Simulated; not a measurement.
CuNiAu: the effect of functional

The system is CuNiAu.

```
CELL_PARAMETERS angstrom
2.70871 0.00000 0.00000
-1.35436 2.34581 0.00000
0.00000 0.00000 6.25528
ATOMIC_POSITIONS crystal
Au 0.33333 0.66667 0.99786
Cu 0.00000 0.00000 0.35092
Ni 0.66667 0.33333 0.65122
```

The cell comes from a database or a generator and needn't be the stable form of this composition.

The cell isn't the ideal one: volume scaled by 0.96.

Alike in all runs:

| Quantity | Value |
| --- | --- |
| Program | unnamed code |
| Task | single point |
| Potentials or basis | built-in PAW |
| k mesh | 11 × 11 × 4 |
| Occupations | fermi-dirac, width 0.05 eV |
| Spin | collinear spin, ferromagnetic start |
| Starting moments | [0.0, 0.6, 1.0] μB |

| functional | cutoff | pressure (GPa) | moment (μB) | largest force (eV/Å) |
| --- | --- | --- | --- | --- |
| LDA | 420 eV (not typed: the program's choice for these potentials) | ? | ? | ? |
| r2SCAN | 500 eV (not typed: the program's choice for these potentials) | 3.6 | 0.57 | 0.06 |
| PBE | 420 eV (not typed: the program's choice for these potentials) | 8.4 | 0.00 | 0.07 |

Q: What does the run with functional LDA give?

A: Pressure -6.4 GPa; moment 0.00 μB; largest force 0.02 eV/Å.

Caveats: the PAW data sets come from PBE, with cores solved anew for the run's functional, which leaves a small shift of forces and pressure (some runs); the starting moments weren't kept (some runs); the magnetic or orbital state may not be the lowest (some runs).

Wall times with 3 atoms in the input: LDA single point, 10 s; PBE single point, 12 s; r2SCAN single point, 35 s. They ran on 2 threads of AMD EPYC 7R13 (Zen 3). Launch command: `dft run input.yaml --threads 2 --pin off --max-ram 5632MiB --backend cpu --events-out ev --progress --plain --runs-dir out`. The times give a sense of scale, and aren't a controlled comparison. The hosts were shared, and the program was a development build.
